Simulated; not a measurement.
Input and command of a plane-wave DFT calculation:

```yaml
crystal:
  lattice:
    - [0.0, 2.1726853742, 2.1726853742]
    - [2.1726853742, 0.0, 2.1726853742]
    - [2.1726853742, 2.1726853742, 0.0]
  atoms:
    - { symbol: W, position: [0.0517792412, -0.0517792412, -0.0517792412] }
    - { symbol: C, position: [0.5, 0.5, 0.5] }
basis:
  ecutwfc: 420
kpoints:
  mp_grid: { grid: [24, 24, 24] }
hamiltonian:
  xc: pbesol
scf:
  occupations: { method: gaussian, width: 0.15 }
output:
  forces: true
  stress: true
  eigenvalues: true
  write_density: true
  write_potential: true
  elf: true
  volumetric_format: npy
```

```bash
dft run input.yaml --threads 2 --pin off --max-ram 5120MiB --backend cpu --events-out ev --progress --plain --runs-dir out
```

Processor: Arm Neoverse V2, 2 threads, on a host shared with other jobs.

Question: Estimate time, memory and problem size.

Answer: About 16 s on 2 threads of Arm Neoverse V2, with other jobs on the host, peak memory 0.62 GiB. It solves 13 bands at 1063 k points (the mesh reduced by symmetry) with about 411 plane waves, in 6 SCF iterations.
